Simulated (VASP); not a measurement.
Crystal: Li3ClO.

```
CELL_PARAMETERS angstrom
3.90834 0.00000 0.00000
0.00000 3.90834 0.00000
0.00000 0.00000 3.90834
ATOMIC_POSITIONS crystal
Cl 0.00000 0.00000 0.00000
O 0.50000 0.50000 0.50000
Li 0.50000 0.50000 0.00000
Li 0.50000 0.00000 0.50000
Li 0.00000 0.50000 0.50000
```

The cell comes from a database or a generator and needn't be the stable form of this composition.

- Program: VASP 6.6.1
- Task: relaxation of cell and atoms
- Functional: r2SCAN
- Potentials or basis: VASP PAW PBE potentials, release 64 (Cl, O, Li_sv)
- Cutoff: 600 eV
- k mesh: 6 × 6 × 6
- Occupations: gaussian, width 0.02 eV
- Spin: no spin polarisation

At the start: pressure -2.6 GPa; volume 11.94 Å³/atom.

Task: How do energy, volume and symmetry change on relaxing?

Result: Over 3 steps the energy falls by 4.9 meV/atom and the volume is 11.31 Å³/atom (-5.3 %); space group Pm-3m (No. 221, to 0.05 Å).

The path:
```csv
step,energy change (eV),largest force (eV/Å),pressure (GPa),volume (Å³)
1,0.0000,0.0000,-2.64,59.70
2,-0.0201,0.0000,-1.28,58.02
3,-0.0247,0.0000,0.07,56.54
```

Final structure:
```
Cl O Li
1.0
     3.83822    0.00000    0.00000
     0.00000    3.83822    0.00000
     0.00000    0.00000    3.83822
Cl O Li
1 1 3
Direct
  0.00000 0.00000 0.00000
  0.50000 0.50000 0.50000
  0.50000 0.50000 0.00000
  0.50000 0.00000 0.50000
  0.00000 0.50000 0.50000
```

Caveat: the cutoff is under 1.25 times the usual one of these potentials, so pressure, stress and relaxed cells hold a basis-set (Pulay) error; the PAW data sets were made with another functional, which shifts forces and pressure a little.

Time and hardware: the r2SCAN cell relaxation behind this (5 atoms in its input) took 3.6 min of wall time on 2 MPI ranks of Intel Xeon Platinum 8375C (Ice Lake). Command: `mpirun -np 2 vasp_std > vasp.out`. The host was shared with other jobs, which can slow a run.
